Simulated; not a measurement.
## Notes on CaH2

```
Ca H
1.0
     6.06264    0.00000    0.00000
     0.00000    3.65834    0.00000
     0.00000    0.00000    6.94010
Ca H
4 8
Direct
  0.26043 0.25000 0.39014
  0.23957 0.75000 0.89014
  0.76043 0.25000 0.10986
  0.73957 0.75000 0.60986
  0.13800 0.25000 0.07200
  0.36200 0.75000 0.57200
  0.63800 0.25000 0.42800
  0.86200 0.75000 0.92800
  0.02900 0.25000 0.67200
  0.47100 0.75000 0.17200
  0.52900 0.25000 0.82800
  0.97100 0.75000 0.32800
```

Method: PBE, no spin polarisation; PAW, plane waves to 420 eV, 4×7×4 Γ-centred mesh, fermi-dirac occupations (width 0.1 eV), atoms fixed.

Q: Give the Bader charges.

A: Bader charges in e: Ca +1.45, H -0.72. In the mean Ca gives up most and H takes most.

Q: Which atom feels the largest force, and which way?

A: The largest is on H6 (and as large on other atoms): 0.07 eV/Å, components (-0.07, 0.00, 0.01). It makes 163° with the line to a nearest neighbour, Ca4 at 2.30 Å, pointing away from it.

Q: Is there a gap, and of what kind?

A: The gap is 3.06 eV, indirect (the least direct gap found is 3.69 eV).

Q: Is it stable against the elements?

A: -0.55 eV an atom against the elements' usual phases (free molecules for gases, crystals otherwise, with no correction for O₂ or N₂), so it is bound against them; other compounds may still compete. Relaxing would lower it.

Origin: a database entry at a rescaled volume.

Cost: the run behind this (12 atoms in its input) took 66 s (wall time) on one thread (processor not recorded). The program was a development build.
